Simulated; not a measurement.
## A vibration from a frozen displacement in ZrS₂

Theory: DFT PBEsol+D3(BJ), scalar-relativistic, plane waves, PAW. Settings: plane waves to 420 eV, k-mesh 12×12×6 (Γ-centred), Gaussian smearing 0.03 eV. No spin polarisation. Energies are free energies at this smearing, counted from the undisturbed cell; pressure is positive in compression.

The undisturbed cell (relaxed at this level):

```yaml
crystal:
  lattice:
    - [3.57836, 0.00000, 0.00000]
    - [-1.78918, 3.09895, 0.00000]
    - [0.00000, 0.00000, 5.53623]
  atoms:
    - { symbol: Zr, position: [0.00000, 0.00000, 0.00000] }
    - { symbol: S, position: [0.33333, 0.66667, 0.26489] }
    - { symbol: S, position: [0.66667, 0.33333, 0.73511] }
```

Every S atom is moved by x along the Cartesian unit vector (-0.538, -0.311, 0.783); the cell and all other atoms stay fixed. The cell's volume is 61.39 Å³; the moved atoms weigh 64.120 u together and the others 91.224 u. Some rows repeat others by symmetry and weren't run.

```
  x (Å)  ΔE (meV/cell) total force on the moved atoms along the move (eV/Å) pressure (GPa)
-0.3000         587.24                                                4.4788          3.5492
-0.2625         434.09                                                3.7024          2.6492
-0.2250         308.59                                                3.0036          1.8993
-0.1875         207.93                                                2.3760          1.2889
-0.1500         129.59                                                1.8125          0.8081
-0.1125          71.30                                                1.3048          0.4473
-0.0750          31.16                                                0.8423          0.1979
-0.0375           7.71                                                0.4126          0.0516
 0.0000           0.00                                                0.0000          0.0035
 0.0375           7.71                                               -0.4126          0.0516
 0.0750          31.16                                               -0.8423          0.1979
 0.1125          71.30                                               -1.3048          0.4473
 0.1500         129.59                                               -1.8125          0.8081
 0.1875         207.93                                               -2.3760          1.2889
 0.2250         308.59                                               -3.0036          1.8993
 0.2625         434.09                                               -3.7024          2.6492
 0.3000         587.24                                               -4.4788          3.5492
```

What frequency belongs to this motion?

The force constant is k = −dF/dx = 11.002 eV/Å², from the parabola through x = -0.0375, 0 and 0.0375. In every cell the moved atoms swing against the rest, so the mass is μ = m₁m₂/(m₁ + m₂) = 37.654 u, and ν̃ = 521.5 cm⁻¹ × √(|k|/μ) = 282 cm⁻¹. The pattern needn't be a normal mode: ν̃² is then a weighted mean of the squared nonzero frequencies at the zone centre of this cell, taken without macroscopic field, so it lies between the lowest and the highest of them.

How far does the harmonic law reach?

At x = -0.300 Å, kx²/2 = 495.11 meV against the computed 587.24 meV (+18.6 %): the well stiffens in this direction at large amplitude.

The pressure changes with x². What does that say about the frequency under compression?

With E = k(V)x²/2, k ∝ V^(−2γ) and x scaling with the cell as V^(1/3), P − P0 = −∂E/∂V = (2γ − 2/3) ΔE/V. At x = 0.0750 Å, V(P − P0) = 61.39 × 0.19438 / 160.2 eV = 74.48 meV and ΔE = 31.16 meV, so γ = 1/3 + V(P − P0)/(2ΔE) = 1.53. This is the Grüneisen parameter of the motion under uniform scaling of the cell: shrinking the cell evenly by 1 % in volume raises the frequency by about 1.53 %.

Cost: 9 runs of about 4.2 core-minutes in all, on Arm Neoverse V1 (shared hosts).